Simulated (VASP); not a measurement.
Crystal: YSb.

```xyz
2
Lattice="0.0000 3.0950 3.0950 3.0950 0.0000 3.0950 3.0950 3.0950 0.0000" Properties=species:S:1:pos:R:3 pbc="T T T"
Sb    0.0000    0.0000    0.0000
Y     3.0950    3.0950    3.0950
```

| Item | Value |
| --- | --- |
| Program | VASP 6.6.1 |
| Task | relaxation of cell and atoms |
| Functional | vdW-DF-cx |
| Potentials or basis | VASP PAW PBE potentials, release 64 (Sb, Y_sv) |
| Cutoff | 600 eV |
| k mesh | 8 × 8 × 8 |
| Occupations | fermi-dirac, width 0.05 eV |
| Spin | no spin polarisation |

At the start: pressure -1.6 GPa; volume 29.65 Å³/atom.

Task: How do energy, volume and symmetry change on relaxing?

Result: Over 3 steps the energy falls by 4.0 meV/atom and the volume is 28.88 Å³/atom (-2.6 %); space group Fm-3m (No. 225, to 0.05 Å).

Step by step:
| step | energy change (eV) | largest force (eV/Å) | pressure (GPa) | volume (Å³) |
| --- | --- | --- | --- | --- |
| 1 | 0.0000 | 0.0000 | -1.62 | 59.29 |
| 2 | -0.0043 | 0.0000 | 1.18 | 56.76 |
| 3 | -0.0079 | 0.0000 | 0.00 | 57.76 |

Final structure:
```
Sb Y
1.0
     0.00000    3.06806    3.06806
     3.06806    0.00000    3.06806
     3.06806    3.06806    0.00000
Sb Y
1 1
Direct
  0.00000 0.00000 0.00000
  0.50000 0.50000 0.50000
```

Caveat: the PAW data sets were made with another functional, which shifts forces and pressure a little.

Timing: the vdW-DF-cx cell relaxation behind this (2 atoms in its input) took 5.4 min on one MPI rank of Intel Xeon Platinum 8259CL (Skylake/Cascade Lake). The command was `mpirun -np 1 vasp_std > vasp.out`. The host was shared with other jobs, which can slow a run.
